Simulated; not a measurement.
Level of theory: DFT PBE, scalar-relativistic, plane waves, PAW. Cutoff 420 eV, Γ-centred meshes of about 0.25 Å⁻¹ or finer for metals and 0.3 Å⁻¹ for insulators (2π included), Gaussian smearing. No spin polarisation. Cell and atoms relax within the symmetry of the start, first on a coarse mesh.

One candidate of a structure search for CaAl2Ge2 was a random cell (P4bm), with a guessed size:

```cif
data_structure
_symmetry_space_group_name_H-M 'P4bm'
_symmetry_Int_Tables_number 100
_cell_length_a 4.9110
_cell_length_b 4.9110
_cell_length_c 8.6473
_cell_angle_alpha 90.000
_cell_angle_beta 90.000
_cell_angle_gamma 90.000
_cell_volume 208.56
loop_
_atom_site_label
_atom_site_type_symbol
_atom_site_symmetry_multiplicity
_atom_site_Wyckoff_symbol
_atom_site_fract_x
_atom_site_fract_y
_atom_site_fract_z
_atom_site_occupancy
Ca1 Ca 2 a 0.00000 0.00000 0.34477 1
Al1 Al 4 c 0.79766 0.29766 0.90256 1
Ge1 Ge 2 b 0.50000 0.00000 0.16928 1
Ge2 Ge 2 a 0.00000 0.00000 0.75144 1
```

Problem. Where does the relaxation end?

Solution. It goes from P4bm at 20.9 Å³/atom to P4mm at 24.7 Å³/atom. Conventional cell: a = 4.138 Å, c = 7.209 Å. Ca has 5 Ge at 3.01–3.08 Å and 4 Al at 3.40 Å; Al has 4 Ge at 2.56–2.69 Å, 4 Al at 2.93 Å and 2 Ca at 3.40 Å; around Ge on its first site lie 4 Al at 2.69 Å and 4 Ca at 3.08 Å; around Ge on its second site lie 4 Al at 2.56 Å and 1 Ca at 3.01 Å.

```cif
data_structure
_symmetry_space_group_name_H-M 'P4mm'
_symmetry_Int_Tables_number 99
_cell_length_a 4.1377
_cell_length_b 4.1377
_cell_length_c 7.2091
_cell_angle_alpha 90.000
_cell_angle_beta 90.000
_cell_angle_gamma 90.000
_cell_volume 123.42
loop_
_atom_site_label
_atom_site_type_symbol
_atom_site_symmetry_multiplicity
_atom_site_Wyckoff_symbol
_atom_site_fract_x
_atom_site_fract_y
_atom_site_fract_z
_atom_site_occupancy
Ca1 Ca 1 a 0.00000 0.00000 0.69282 1
Al1 Al 2 c 0.00000 0.50000 0.06644 1
Ge1 Ge 1 b 0.50000 0.50000 0.82780 1
Ge2 Ge 1 a 0.00000 0.00000 0.27590 1
```

Problem. How far does this end lie above the lowest CaAl2Ge2 cell of the search, and what is that cell?

Solution. It lies 129 meV/atom above the lowest cell, into which a measured cell (COD) also relaxes. Space group P-3m1 (No. 164), trigonal, a = 4.205 Å, c = 7.160 Å. Ca is surrounded by 6 Ge at 3.05 Å; around Al lie 4 Ge at 2.56–2.64 Å and 3 Al at 3.04 Å; Ge is surrounded by 4 Al at 2.56–2.64 Å and 3 Ca at 3.05 Å. Counting Ge atoms around Al and Ca (those within 1.25 times the shortest such distance or 1.15 times the sum of covalent radii, 1.27 where that leaves under three), the guess's end has Ca 5, Al 4 and the lowest cell has Ca 6, Al 4. The lowest cell has 21.9 Å³/atom and no gap on its mesh; the guess's end has none either.

The zero gap of P4mm may come from the functional, which often closes small gaps, or the cell may be a true semimetal. The guess's end is held by its symmetry and can be a saddle point. Forms with larger cells weren't tried and may lie lower. Some candidate types were left out of the draw beforehand, so a known form may be missing.

Cost: 5 of the runs behind this (PBE cell relaxation; inputs of 5 to 10 atoms) needed 26 to 38 s of wall time each (median 27 s), on one thread of Intel Xeon 6975P-C (Granite Rapids). Launch command: `dft run input.yaml --threads 1 --pin off --max-ram 2560MiB --backend cpu --events-out ev --progress --plain --runs-dir out`. The hosts were shared, so the times are rough. The program was a development build.
